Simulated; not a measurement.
## Property card for MoWSe4

These are results of DFT r2SCAN, scalar-relativistic, plane waves, PAW, not measurements.

Plane waves to 500 eV, a k mesh through Γ of 9×9×2 on the computed 6-atom cell and Gaussian smearing (0.02 eV); no spin polarisation.

The structure is relaxed at this level of theory with its symmetry kept. Whether it is the stable form of this composition wasn't checked.

```cif
data_structure
_symmetry_space_group_name_H-M 'P 1'
_symmetry_Int_Tables_number 1
_cell_length_a 3.3179
_cell_length_b 3.3179
_cell_length_c 13.6971
_cell_angle_alpha 90.000
_cell_angle_beta 90.000
_cell_angle_gamma 120.000
_cell_volume 130.58
loop_
_atom_site_label
_atom_site_type_symbol
_atom_site_fract_x
_atom_site_fract_y
_atom_site_fract_z
_atom_site_occupancy
Mo1 Mo 0.00000 0.00000 0.50000 1
W1 W 0.33333 0.66667 0.00000 1
Se1 Se 0.00000 0.00000 0.12125 1
Se2 Se 0.33333 0.66667 0.37920 1
Se3 Se 0.33333 0.66667 0.62080 1
Se4 Se 0.00000 0.00000 0.87875 1
```

Formation energy from the elements' standard states (uncorrected)?

-0.681 eV/atom.

Generalised Kohn–Sham band gap?

1.16 eV, indirect from Γ to K.

Löwdin character of the top 1 eV of the valence band?

W 5d 36 %, Mo 4d 32 %, Se 4p 28 %.

Löwdin character of the lowest 1 eV of the conduction band?

Mo 4d 47 %, Se 4p 28 %, W 5d 19 %.

Electron masses at the edge by Cartesian direction of the standard setting (m_e; degenerate bands sorted by energy; no spin-orbit coupling)?

x: 0.50; y: 0.50; z: over 30.

Hole masses at the edge by Cartesian direction of the standard setting (m_e; degenerate bands sorted by energy; no spin-orbit coupling)?

x: 1.0; y: 1.0; z: 0.99.

Bader charges (e)?

Mo (1 in the cell) 1.07, W (1 in the cell) 1.18, Se (2 in the cell) -0.59, Se (2 in the cell) -0.54.

Spin-orbit coupling is left out, which matters for the bands of heavy elements. Each cell of MoWSe4 holds layers, and where no dispersion correction was added their binding is poorly described.

A ferromagnetic start lost its moments in a first run, so spin was left out; other magnetic orders weren't tried.

Timing: 11 of the runs behind this took 8.1 s to 4.5 min of wall time each (median 3 min), on one thread (processor not recorded). Of these: r2SCAN single point, 3 min; r2SCAN fixed-volume relaxation (4 runs), 3.3 min each; r2SCAN cell relaxation, 4.5 min. This isn't a like-for-like benchmark. The program was a development build.
